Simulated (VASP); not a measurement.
TiNCl:

```
Ti N Cl
1.0
     3.25800    0.00000    0.00000
     0.00000    3.93700    0.00000
     0.00000    0.00000    7.80300
Ti N Cl
2 2 2
Direct
  0.00000 0.50000 0.10000
  0.50000 0.00000 0.90000
  0.50000 0.50000 0.95000
  0.00000 0.00000 0.05000
  0.50000 0.50000 0.33000
  0.00000 0.00000 0.67000
```

| Property | Result |
| --- | --- |
| Program | VASP 6.6.1 |
| Task | relaxation of cell and atoms |
| Functional | rev-vdW-DF2 |
| Potentials or basis | VASP PAW PBE potentials, release 64 (Ti_sv, N, Cl) |
| Cutoff | 600 eV |
| k mesh | 8 × 8 × 4 |
| Occupations | gaussian, width 0.03 eV |
| Spin | no spin polarisation |

At the start: pressure 0.5 GPa; volume 16.68 Å³/atom.

Task: How do energy, volume and symmetry change on relaxing?

Result: Over 21 steps the energy falls by 2.5 meV/atom and the volume is 16.66 Å³/atom (-0.1 %); space group Pmmn (No. 59, to 0.05 Å).

The path:
```tsv
step	energy change (eV)	largest force (eV/Å)	pressure (GPa)	volume (Å³)
1	0.0000	0.4814	0.49	100.09
2	-0.0079	0.2914	-0.22	100.82
3	-0.0137	0.0567	0.00	100.53
4	-0.0143	0.0189	0.01	100.56
5	-0.0144	0.0175	0.02	100.56
6	-0.0144	0.0159	-0.06	100.59
7	-0.0144	0.0135	-0.10	100.61
8	-0.0144	0.0130	-0.13	100.59
9	-0.0145	0.0128	-0.10	100.52
10	-0.0146	0.0111	-0.05	100.39
11	-0.0146	0.0271	0.03	100.14
12	-0.0147	0.0193	0.03	100.24
13	-0.0147	0.0123	0.00	100.34
14	-0.0147	0.0161	-0.04	100.29
15	-0.0147	0.0187	-0.02	100.26
16	-0.0147	0.0195	-0.02	100.25
17	-0.0147	0.0175	0.01	100.19
18	-0.0148	0.0125	0.08	100.02
19	-0.0148	0.0105	0.11	99.95
20	-0.0148	0.0067	0.07	99.95
21	-0.0148	0.0072	-0.02	99.94
```

Final structure:
```yaml
crystal:
  lattice:
    - [3.25684, 0.00000, 0.00000]
    - [0.00000, 3.93893, 0.00000]
    - [0.00000, 0.00000, 7.79050]
  atoms:
    - { symbol: Ti, position: [0.00000, 0.50000, 0.09888] }
    - { symbol: Ti, position: [0.50000, 0.00000, 0.90112] }
    - { symbol: N, position: [0.50000, 0.50000, 0.95026] }
    - { symbol: N, position: [0.00000, 0.00000, 0.04974] }
    - { symbol: Cl, position: [0.50000, 0.50000, 0.33396] }
    - { symbol: Cl, position: [0.00000, 0.00000, 0.66604] }
```

Caveat: the PAW data sets were made with another functional, which shifts forces and pressure a little.

Time and hardware: the rev-vdW-DF2 cell relaxation behind this (6 atoms in its input) took 44 min on 2 MPI ranks of AMD EPYC 7R13 (Zen 3). The command was `mpirun -np 2 vasp_std > vasp.out`. The host was shared with other jobs.
